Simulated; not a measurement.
## Band structure of TiPt

```
CELL_PARAMETERS angstrom
3.17930 0.00000 0.00000
0.00000 3.17930 0.00000
0.00000 0.00000 3.17930
ATOMIC_POSITIONS crystal
Ti 0.50000 0.50000 0.50000
Pt 0.00000 0.00000 0.00000
```

Atoms are numbered in the order listed.

The cell is the one relaxed in the Materials Project (mp-11552), not relaxed further here; entries there can be hypothetical.

Spin–orbit coupling is left out, though it moves levels of the heavy atoms by tenths of an eV or more.

Level of theory: DFT, r2SCAN, all-electron LAPW, scalar-relativistic.

Sampling and basis: a Γ-centred 11×11×11 k mesh, Fermi–Dirac smearing of 0.05 eV, basis error target 0.5 meV/atom, no spin polarisation.

Points in fractions of the reciprocal vectors of this cell: Γ (0, 0, 0), X (0, 0.5, 0), M (0.5, 0.5, 0), R (0.5, 0.5, 0.5). The path joins them by straight lines in the order Γ–X–M–Γ–R–X–R–M; legs that retrace an earlier one aren't tabulated. Energies are in eV from the Fermi level.

Problem. Metal or insulator at this level of theory?

Solution. No gap opens: metallic or semimetallic.

Problem. Tabulate bands 26 to 31, counted from the lowest band of the run, along the path.

Solution. 
```
k (1/Å)  point  band 26  band 27  band 28  band 29  band 30  band 31
   0.00      Γ    -3.19     0.71     0.71     2.29     2.29     2.29
   0.25           -3.12     0.49     0.78     1.83     1.83     2.17
   0.49           -2.94    -0.08     0.78     1.01     1.01     1.87
   0.74           -2.73    -0.71     0.03     0.39     0.39     1.54
   0.99      X    -2.63    -1.00    -0.81     0.17     0.17     1.40
   1.24           -2.96    -0.95    -0.61     0.43     0.66     1.58
   1.48           -1.95    -1.11     0.19     0.81     1.55     1.99
   1.73           -1.15    -0.78     0.66     0.89     2.25     2.37
   1.98      M    -0.94    -0.10    -0.10     1.12     2.28     2.52
   2.33           -2.56    -0.07     0.60     0.78     1.84     2.47
   2.67           -3.25     0.13     0.37     0.74     0.88     2.37
   3.02           -3.04     0.48     0.72     1.37     1.39     2.30
   3.37      Γ    -3.19     0.71     0.71     2.29     2.29     2.29
   3.80           -3.07     0.59     0.59     0.83     1.84     1.84
   4.23           -4.14     0.54     0.54     1.29     1.29     1.65
   4.66           -3.13    -0.45    -0.45     1.95     1.95     4.51
   5.09      R    -2.09    -1.56    -1.56     2.34     2.34     4.11
   5.43           -1.82    -1.27    -0.55     1.96     2.22     4.84
   5.78           -1.78    -1.11     0.12     0.95     2.04     3.48
   6.13           -2.60    -0.97    -0.30     0.21     1.40     1.73
   6.48      X    -2.63    -1.00    -0.81     0.17     0.17     1.40
   7.88      R    -2.09    -1.56    -1.56     2.34     2.34     4.11
   8.13           -1.91    -1.57    -1.00     2.11     2.33     4.61
   8.37           -1.38    -1.38    -0.85     1.64     2.31     4.98
   8.62           -0.90    -0.62    -0.62     1.26     2.29     3.33
   8.87      M    -0.94    -0.10    -0.10     1.12     2.28     2.52
```

Run time: the run behind this (2 atoms in its input) took 39 s on one thread (processor not recorded). The program was a development build.
